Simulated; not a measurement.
CdAg3: pressure against volume

CdAg3, Pm-3m, a = 4.156 Å. The structure is a Materials Project entry; whether it is the stable form wasn't checked. The program: r2SCAN, PAW, 500 eV, Γ-centred 10×10×10 mesh on 4 atoms, Gaussian smearing 0.10 eV; no spin polarisation. Symmetry fixes shape and atoms, so the cell is only scaled; pressure is positive in compression.

```
V (Å³/atom) P (GPa)
     16.865     7.09
     17.403     3.19
     17.941     0.00
     18.479    -2.61
     19.017        ?
```

Problem. Take V0 = 17.941 Å³/atom, fit the third-order Birch–Murnaghan form to the other rows, and predict the missing pressure.

Solution. With the Eulerian strain f = ½[(V0/V)^(2/3) − 1] and y = P/[3f(1 + 2f)^(5/2)], the form is the line y = B0 + 1.5 B0 (B0′ − 4) f. Rows (f, y): 0.02105, 101.3; 0.01025, 98.6; -0.00975, 93.7. Means f = 0.007183, y = 97.867; Σ(Δf)² = 0.0004884, ΣΔfΔy = 0.1204; the slope is their ratio. y = 96.10 + 246.5 f GPa, so B0 = 96.1 GPa and B0′ = 4 + 2 × (246.5)/(3 × 96.10) = 5.71. At V = 19.017, f = -0.01904, y = 91.41 and P = -4.74 GPa. The run gave -4.74 GPa, the same to the digits shown. The form still works here, 33 % of the fitted range beyond its end.

Wall-clock times with 4 atoms in the input, where recorded: r2SCAN single point (4 runs), 9.2 to 11 s each; r2SCAN cell relaxation, 42 s. They ran on one thread (processor not recorded). The times give a sense of scale, and aren't a controlled comparison. The program was a development build.
